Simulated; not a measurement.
AlP with yttrium replacing Al: Gradients around a point defect

Defect: yttrium replacing Al, neutral cell, 54 atoms; a supercell of AlP (zinc blende type, F-43m) built from a computed structure from the Materials Project (it need not be an observed phase), with the ions relaxed around the defect (PBE).

Space group F-43m (No. 216); a = 16.4189 Å.

| site | Wyckoff | site symmetry | x | y | z |
| --- | --- | --- | --- | --- | --- |
| Y | 4a | -43m | 0.0000 | 0.0000 | 0.0000 |
| Al2 | 48h | ..m | 0.1685 | 0.0002 | 0.1685 |
| Al5 | 16e | .3m | 0.3334 | 0.8334 | 0.1666 |
| Al9 | 16e | .3m | 0.6666 | 0.6666 | 0.3334 |
| Al15 | 24f | 2.mm | 0.5000 | 0.6666 | 0.5000 |
| P28 | 16e | .3m | 0.0921 | 0.9079 | 0.0921 |
| P29 | 24g | 2.mm | 0.2500 | 0.9164 | 0.2500 |
| P33 | 48h | ..m | 0.5834 | 0.7500 | 0.4166 |
| P41 | 16e | .3m | 0.4167 | 0.5833 | 0.4167 |
| P54 | 4c | -43m | 0.7500 | 0.2500 | 0.7500 |

One atom of each set is listed; the run and its k-mesh use a cell of 54 atoms with edges of 11.61, 11.61, 11.61 Å.

Computed with an electronic-structure code: DFT, PBE, plane waves and PAW, scalar-relativistic, 420 eV cutoff, Γ-centred 2×2×2 k-points, Fermi–Dirac smearing 0.01 eV.

C_Q = eQV_zz/h, which is 24.18 MHz for Q = 1 b and V_zz = 10²¹ V/m²; η = (V_xx − V_yy)/V_zz.

Moments used: Q(27Al) = 146.6 mb. A dash for C_Q marks nuclei without such a moment.

**Question.** What gradients do the nuclei at and around the defect feel?

**Answer.** The run is not spin-polarised.

| site | atoms alike | distance (Å) | to the next image (Å) | V_zz (10²¹ V/m²) | η | C_Q (MHz) |
| --- | --- | --- | --- | --- | --- | --- |
| Y | 1 | 0.00 | 11.61 | 0.00 | – | – |
| P28 | 4 | 2.62 | 9.59 | -5.28 | 0.00 | – |
| Al2 | 12 | 3.91 | 7.70 | -0.53 | 0.23 | -1.90 |
| P33 | 12 | 4.54 | 8.09 | 0.039 | 0.36 | – |
| Al15 | 6 | 5.47 | 8.65 | -0.015 | 0.19 | -0.054 |
| P29 | 6 | 5.97 | 5.97 | -1.03 | 0.01 | – |
| Al9 | 4 | 6.70 | 6.70 | 0.019 | 0.00 | 0.067 |
| Al5 | 4 | 6.70 | 6.70 | <0.005 | – | ≈0 |
| P54 | 1 | 7.11 | 7.11 | 0.00 | – | – |
| P41 | 4 | 7.11 | 7.11 | -0.054 | 0.00 | – |

In the pure host every site is cubic and has no gradient, so all of these come from the defect and its images; values under about 0.05 can also be noise of the relaxation.

The impurity has 4 P at 2.62 Å.

The defect repeats with the cell of 54 atoms, so it feels its images. P29, Al9, Al5, P54 and P41 lie about as near to a second image as to the first, so V_zz and η there (zeros too) aren't those beside a lone defect. The relaxation keeps the site symmetry -43m of the start, so the impurity can't leave its site; a start off the site could end lower. Without spin–orbit coupling (the program notes it for Y) the gradients can shift by some per cent, and by up to a factor of two, as the program warns.

Run time: the run behind this (54 atoms in its input) needed 3.6 min of wall time on one thread of Arm Neoverse V1. The command was `dft run input.yaml --threads 1 --pin off --max-ram 3072MiB --backend cpu --events-out ev --progress --plain --runs-dir out`. The machine was shared with other jobs. The program was a development build.
